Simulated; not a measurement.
A crystal of composition AsF₃ at more than one level of theory

Plane-wave PAW calculations, scalar-relativistic unless spin-orbit coupling is named; Γ-centred meshes, relaxations with the symmetry kept. Pressure is positive in compression. No spin polarisation at the first level.

Settings: cutoff 420 eV, Γ-centred mesh 4×4×4 on the computed 16-atom cell, Gaussian smearing of 0.02 eV; no spin polarisation.

Structure relaxed with PBE+D3(BJ):

```cif
data_structure
_symmetry_space_group_name_H-M 'P 1'
_symmetry_Int_Tables_number 1
_cell_length_a 6.9247
_cell_length_b 5.2223
_cell_length_c 7.3745
_cell_angle_alpha 90.000
_cell_angle_beta 90.000
_cell_angle_gamma 90.000
_cell_volume 266.68
loop_
_atom_site_label
_atom_site_type_symbol
_atom_site_fract_x
_atom_site_fract_y
_atom_site_fract_z
_atom_site_occupancy
As1 As 0.21360 0.46646 0.75166 1
As2 As 0.78640 0.53354 0.25166 1
As3 As 0.71360 0.03354 0.75166 1
As4 As 0.28640 0.96646 0.25166 1
F1 F 0.32476 0.19754 0.64726 1
F2 F 0.67524 0.80246 0.14726 1
F3 F 0.82476 0.30246 0.64726 1
F4 F 0.17524 0.69754 0.14726 1
F5 F 0.06321 0.10677 0.31194 1
F6 F 0.93679 0.89323 0.81194 1
F7 F 0.56321 0.39323 0.31194 1
F8 F 0.43679 0.60677 0.81194 1
F9 F 0.30587 0.13471 0.04394 1
F10 F 0.69413 0.86529 0.54394 1
F11 F 0.80587 0.36529 0.04394 1
F12 F 0.19413 0.63471 0.54394 1
```

```json
{"level": "PBE+D3(BJ)", "cell": "relaxed", "cutoff (eV)": "420", "k mesh": "4×4×4", "primitive cell": "a = 6.92 Å, b = 5.22 Å, c = 7.37 Å, α = 90.00°, β = 90.00°, γ = 90.00°", "V (Å³/atom)": "16.7", "P (GPa; residual where relaxed)": "0.04", "gap on mesh (eV)": "5.28"}
{"level": "r2SCAN", "cell": "relaxed", "cutoff (eV)": "500", "k mesh": "4×4×4", "primitive cell": "a = 6.88 Å, b = 5.14 Å, c = 7.26 Å, α = 90.00°, β = 90.00°, γ = 90.00°", "V (Å³/atom)": "16.1", "P (GPa; residual where relaxed)": "0.05", "gap on mesh (eV)": "5.87"}
```

Wall time of the runs with 16 atoms in the input, where recorded: PBE+D3(BJ) cell relaxation, 30 s; r2SCAN cell relaxation, 2.5 min. They ran on 4 threads of Intel Xeon Platinum 8488C (Sapphire Rapids). Launch command: `dft run input.yaml --threads 4 --pin off --max-ram 9216MiB --backend cpu --events-out ev --progress --plain --runs-dir out`. Each time covers all that its run computed. The hosts were shared with other jobs. The program was a development build.
